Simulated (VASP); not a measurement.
# Relaxation with set parts of the cell free in VASP: time against vacuum (Å)

VASP 6.6.1. In each row only this setting changes. Both runs of a row used the same kind of processor and as many cores (4 or 8) on a shared host; rows can differ in both.

| Material | Functional | Atoms | Vacuum (Å), loosest | Time (s) | Vacuum (Å), tightest | Time (s) | Ratio |
|---|---|---|---|---|---|---|---|
| P (sheet) | RPBE | 4 | 8 | 26 | 20 | 71 | 2.7 |
| Ge (sheet) | PBE | 2 | 8 | 31 | 20 | 86 | 2.8 |
| Bi₂Se₃ (sheet) | PBE | 5 | 8 | 52 | 20 | 112 | 2.1 |
| TiO₂ (sheet) | PBE | 3 | 8 | 55 | 20 | 150 | 2.7 |
| InSe (sheet) | PBE | 4 | 8 | 71 | 20 | 151 | 2.1 |
| ZrSe₂ (sheet) | PBE+D3(BJ) | 3 | 8 | 70 | 20 | 156 | 2.2 |
| MgI₂ (sheet) | PBE | 3 | 8 | 73 | 20 | 161 | 2.2 |
| HfS₂ (sheet) | PBE | 3 | 8 | 79 | 20 | 180 | 2.3 |
| TaS₂ (sheet) | PBE+D3(BJ) | 3 | 8 | 78 | 20 | 190 | 2.4 |

The tightest run takes 2.1 to 2.8 times as long as the loosest, 2.3 times in the median. These times include fixed costs, such as the start and steps that the setting doesn't touch.
